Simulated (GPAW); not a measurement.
Crystal: MgAl2C2.

```
Al Mg C
1.0
     3.37700    0.00000    0.00000
    -1.68850    2.92457    0.00000
     0.00000    0.00000    5.81700
Al Mg C
2 1 2
Direct
  0.66667 0.33333 0.62270
  0.33333 0.66667 0.37730
  0.00000 0.00000 0.00000
  0.66667 0.33333 0.26540
  0.33333 0.66667 0.73460
```

Base run:

| Quantity | Value |
| --- | --- |
| Program | GPAW 26.7.0 |
| Functional | PBEsol |
| Potentials or basis | PAW data sets generated in the run's folder for this functional |
| Cutoff | 800 eV |
| Basis | pw |
| k mesh | 7 × 7 × 4 |
| Occupations | fermi-dirac, width 0.05 eV |
| Spin | no spin polarisation |

Its results: band gap on the k mesh 1.58 eV, indirect (least direct gap 2.49 eV); pressure 1.1 GPa; largest force 3.073 eV/Å.

Problem. The run is repeated on the same cell with these changes: functional from PBEsol to LDA; potentials or basis from PAW data sets generated in the run's folder for this functional to the program's PAW data sets (release 1.2.1) made for this functional. What comes out?

Solution. Band gap on the k mesh 1.63 eV, indirect (least direct gap 2.55 eV); pressure -3.2 GPa; largest force 3.026 eV/Å.

Caveats: forces of over 1 eV/Å show positions far from the minimum, so gaps and moduli don't describe the material at rest.

A k mesh can miss the band edges.

Not every run made on this cell is shown here.

Wall-clock times with 5 atoms in the input: PBEsol band structure, 1.7 min; LDA band structure, 1.8 min. They ran on one thread of AMD EPYC 7R43 (Zen 3). The times give a sense of scale, and aren't a controlled comparison. The hosts were shared, so the times are rough.
